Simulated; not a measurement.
## K2ZnH8N4 — ⁶⁷Zn NMR of the central transition

Cell: a computed structure from the Materials Project (it need not be an observed phase).

Space group P-1 (No. 2); a = 6.9321, b = 7.5002, c = 8.1304 Å, α = 71.96°, β = 84.18°, γ = 64.18°.

| site | Wyckoff | site symmetry | x | y | z |
| --- | --- | --- | --- | --- | --- |
| K1 | 2i | 1 | 0.7483 | 0.5024 | 0.8606 |
| K3 | 2i | 1 | 0.6936 | 0.5742 | 0.3124 |
| Zn | 2i | 1 | 0.7766 | 0.1068 | 0.2350 |
| H7 | 2i | 1 | 0.9195 | 0.7988 | 0.9162 |
| H9 | 2i | 1 | 0.9042 | 0.8335 | 0.7128 |
| H11 | 2i | 1 | 0.5159 | 0.1022 | 0.0513 |
| H13 | 2i | 1 | 0.7136 | 0.1121 | 0.9370 |
| H15 | 2i | 1 | 0.6834 | 0.1645 | 0.5218 |
| H17 | 2i | 1 | 0.4866 | 0.1403 | 0.4593 |
| H19 | 2i | 1 | 0.9036 | 0.2071 | 0.6466 |
| H21 | 2i | 1 | 0.9057 | 0.7444 | 0.4524 |
| N23 | 2i | 1 | 0.9875 | 0.2460 | 0.1838 |
| N25 | 2i | 1 | 0.5988 | 0.1928 | 0.0108 |
| N27 | 2i | 1 | 0.5751 | 0.2256 | 0.4190 |
| N29 | 2i | 1 | 0.9567 | 0.7867 | 0.3290 |

One atom of each set is listed.

All values are calculated (DFT, PBE, plane waves and PAW, scalar-relativistic, 420 eV cutoff, Γ-centred 5×5×4 k-points, Fermi–Dirac smearing 0.02 eV), not measured.

⁶⁷Zn has I = 5/2 and Q = 122.0 mb (Pyykkö 2018); at 9.4 T its Larmor frequency is ν₀ = 25.1 MHz. Only the quadrupole interaction is simulated: positions count from each site's isotropic chemical shift, and J coupling is left out, as are shift anisotropy and dipolar coupling, which fast spinning averages.

Simulated pattern of one Zn site (fast magic-angle spinning, Gaussian broadening 0.4 kHz):

(offset (kHz), height): (-7.979, 0), (-7.762, 1), (-7.545, 5), (-7.328, 12), (-7.111, 16), (-6.894, 17), (-6.677, 17), (-6.459, 18), (-6.242, 18), (-6.025, 19), (-5.808, 20), (-5.591, 21), (-5.374, 22), (-5.157, 23), (-4.940, 25), (-4.723, 27), (-4.505, 32), (-4.288, 48), (-4.071, 71), (-3.854, 92), (-3.637, 100), (-3.420, 85), (-3.203, 67), (-2.986, 56), (-2.768, 49), (-2.551, 44), (-2.334, 41), (-2.117, 38), (-1.900, 36), (-1.683, 33), (-1.466, 32), (-1.249, 30), (-1.031, 29), (-0.814, 28), (-0.597, 27), (-0.380, 25), (-0.163, 20), (0.054, 9), (0.271, 2), (0.488, 0)

**Question.** Which |C_Q| and η does the pattern imply?

**Answer.** The pattern spans 7.53 kHz before broadening and its centre of gravity is at -3.41 kHz, which fixes P_Q; the places of the horns and steps fix η. That gives P_Q = 3.78 MHz, |C_Q| = 3.31 MHz and η = 0.96. The sign of C_Q can't be read from the pattern.

The run behind this (30 atoms in its input) needed 1.9 min of wall time on one thread of Intel Xeon Platinum 8488C (Sapphire Rapids). Command: `dft run input.yaml --threads 1 --pin off --max-ram 3072MiB --backend cpu --events-out ev --progress --plain --runs-dir out`. The host was shared with other jobs. The program was a development build.
